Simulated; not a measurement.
GdAg:

```
CELL_PARAMETERS angstrom
3.65300 0.00000 0.00000
0.00000 3.65300 0.00000
0.00000 0.00000 3.65300
ATOMIC_POSITIONS crystal
Gd 0.50000 0.50000 0.50000
Ag 0.00000 0.00000 0.00000
```

```yaml
Program: an electronic-structure code
Task: single point
Functional: PBEsol
Potentials_or_basis: built-in PAW
Cutoff: "420 eV (not typed: the program's choice for these potentials)"
k_mesh: 7 × 7 × 7
Occupations: fermi-dirac, width 0.05 eV
Spin: collinear spin, ferromagnetic start
Starting_moments: "[7.0, 0.0] μB"
```

On this cell: pressure -2.1 GPa; largest force zero by symmetry; net moment 7.29 μB per cell; site moments Gd +7.03; Ag +0.04 μB; band gap on the k mesh none (metal or under the smearing width).

The same run follows on a disturbed copy (atoms moved at random, drawn with an rms of 0.05 Å):

```
CELL_PARAMETERS angstrom
3.65300 0.00000 0.00000
0.00000 3.65300 0.00000
0.00000 0.00000 3.65300
ATOMIC_POSITIONS crystal
Gd 0.48956 0.49612 0.50287
Ag 0.01701 0.99639 0.99418
```

Q: What does the disturbed cell give?

A: The energy (extrapolated to zero smearing) moves by +6.4 meV/atom; pressure -1.9 GPa; largest force 0.247 eV/Å; net moment 7.29 μB per cell; site moments Gd +7.02; Ag +0.04 μB; band gap on the k mesh none (metal or under the smearing width).

Forces on the atoms (eV/Å):
```
Gd   0.235  0.002 -0.076
Ag  -0.235 -0.002  0.076
```

Stress tensor (GPa, compression positive):
```
-2.02  0.00 -0.10
 0.00 -1.91  0.00
-0.10  0.00 -1.92
```

Caveats: spin-orbit coupling is left out, which moves the levels of the heavy elements; without U or exact exchange the f levels are misplaced, which can shift volumes; the PAW data sets come from PBE, with cores solved anew for the run's functional, which leaves a small shift of forces and pressure.

Time and hardware: of two timed runs behind this (PBEsol single point; inputs of 2 atoms), the shorter needed 4.1 s of wall time and the longer 36 s, on 2 threads of Arm Neoverse V1. Launch command: `dft run input.yaml --threads 2 --pin off --max-ram 5632MiB --backend cpu --events-out ev --progress --plain --runs-dir out`. The hosts were shared, and the program was a development build.
